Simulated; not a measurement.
# Na₄GeO₄: 23Na NMR of the central transition

Cell: a computed structure from the Materials Project (it need not be an observed phase), taken as it stands.

```cif
data_Na4GeO4
_symmetry_space_group_name_H-M 'P-1'
_symmetry_Int_Tables_number 2
_cell_length_a 5.6576
_cell_length_b 5.6637
_cell_length_c 8.5459
_cell_angle_alpha 81.352
_cell_angle_beta 71.362
_cell_angle_gamma 68.109
loop_
_atom_site_label
_atom_site_type_symbol
_atom_site_symmetry_multiplicity
_atom_site_Wyckoff_symbol
_atom_site_fract_x
_atom_site_fract_y
_atom_site_fract_z
Na1 Na 2 i 0.9816 0.2345 0.0638
Na2 Na 2 i 0.4474 0.7400 0.1037
Na3 Na 2 i 0.8923 0.7729 0.3198
Na4 Na 2 i 0.2589 0.7429 0.5129
Ge Ge 2 i 0.3429 0.2209 0.2552
O11 O 2 i 0.3366 0.9706 0.8623
O12 O 2 i 0.7965 0.5249 0.8760
O14 O 2 i 0.8608 0.9700 0.6954
O16 O 2 i 0.6480 0.6547 0.5714
```

One atom of each set is listed.

The numbers come from a DFT calculation (r2SCAN, plane waves and PAW, scalar-relativistic, 500 eV cutoff, Γ-centred 5×4×3 k-points, Fermi–Dirac smearing 0.02 eV).

23Na has I = 3/2 and Q = 104.0 mb (Pyykkö 2018); at 14.1 T its Larmor frequency is ν₀ = 158.9 MHz. Only the quadrupole interaction is simulated: positions count from each site's isotropic chemical shift, and J coupling is left out, as are shift anisotropy and dipolar coupling, which fast spinning averages.

Problem. Simulate the second-order pattern (fast magic-angle spinning, Gaussian broadening 0.4 kHz) of site Na2 (5 O at 2.34–2.48 Å).

Solution. The calculation gives C_Q = 4.53 MHz and η = 0.45, so ν_Q = 2.26 MHz and the centre of gravity lies at -21.6 ppm (-3.44 kHz).

(offset (kHz), height): (-8.741, 0), (-8.454, 2), (-8.168, 7), (-7.882, 9), (-7.595, 9), (-7.309, 10), (-7.023, 10), (-6.736, 11), (-6.450, 20), (-6.164, 32), (-5.877, 36), (-5.591, 40), (-5.304, 45), (-5.018, 55), (-4.732, 85), (-4.445, 99), (-4.159, 81), (-3.873, 73), (-3.586, 71), (-3.300, 71), (-3.014, 75), (-2.727, 86), (-2.441, 100), (-2.154, 87), (-1.868, 71), (-1.582, 62), (-1.295, 56), (-1.009, 52), (-0.723, 47), (-0.436, 31), (-0.150, 6), (0.136, 0)

Run time: a run of the calculation behind this (18 atoms in its input) needed 51 s of wall time on one thread of Intel Xeon 6975P-C (Granite Rapids). Launch command: `dft run input.yaml --threads 1 --pin off --max-ram 2560MiB --backend cpu --events-out ev --progress --plain --runs-dir out`. The host was shared, so the time is rough. The program was a development build.
